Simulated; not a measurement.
Crystal: TePd.

```
Te Pd
1.0
     4.15210    0.00000    0.00000
    -2.07605    3.59582    0.00000
     0.00000    0.00000    5.67190
Te Pd
2 2
Cartesian
  2.0761 1.1986 4.2539
  0.0000 2.3972 1.4180
  0.0000 0.0000 2.8359
  0.0000 0.0000 0.0000
```

```yaml
Program: an electronic-structure code
Task: relaxation of cell and atoms
Functional: PBEsol
Dispersion: D3(BJ)
Potentials_or_basis: built-in PAW
Cutoff: "420 eV (not typed: the program's choice for these potentials)"
k_mesh: 7 × 7 × 5
Occupations: fermi-dirac, width 0.05 eV
Spin: no spin polarisation
```

At the start: volume 21.17 Å³/atom.

Task: How do energy, volume and symmetry change on relaxing?

Result: It ends after 5 steps and the volume is 20.31 Å³/atom (-4.1 %); space group P6_3/mmc (No. 194, to 0.05 Å).

Step by step:
```tsv
step	energy change (eV)	largest force (eV/Å)	volume (Å³)
1	0.0000	0.0000	84.68
2	-0.0557	0.0000	81.72
3	-0.0571	0.0000	81.19
4	-0.0571	0.0000	81.23
5	-0.0560	0.0000	81.23
```

Final structure:
```cif
data_structure
_symmetry_space_group_name_H-M 'P 1'
_symmetry_Int_Tables_number 1
_cell_length_a 4.1114
_cell_length_b 4.1114
_cell_length_c 5.5490
_cell_angle_alpha 90.000
_cell_angle_beta 90.000
_cell_angle_gamma 120.000
_cell_volume 81.23
loop_
_atom_site_label
_atom_site_type_symbol
_atom_site_fract_x
_atom_site_fract_y
_atom_site_fract_z
_atom_site_occupancy
Te1 Te 0.66667 0.33333 0.75000 1
Te2 Te 0.33333 0.66667 0.25000 1
Pd1 Pd 0.00000 0.00000 0.50000 1
Pd2 Pd 0.00000 0.00000 0.00000 1
```

Caveat: the plane-wave basis is chosen anew once the cell has moved, so the energies of steps on either side of that aren't comparable; the PAW data sets come from PBE, with cores solved anew for the run's functional, which leaves a small shift of forces and pressure.

The PBEsol+D3(BJ) cell relaxation behind this (4 atoms in its input) took 6.5 s on 2 threads of Intel Xeon 6975P-C (Granite Rapids), with a peak memory of 0.44 GiB. The command was `dft run input.yaml --threads 2 --pin off --max-ram 5632MiB --backend cpu --events-out ev --progress --plain --runs-dir out`. The host was shared, so the time is rough. The program was a development build.
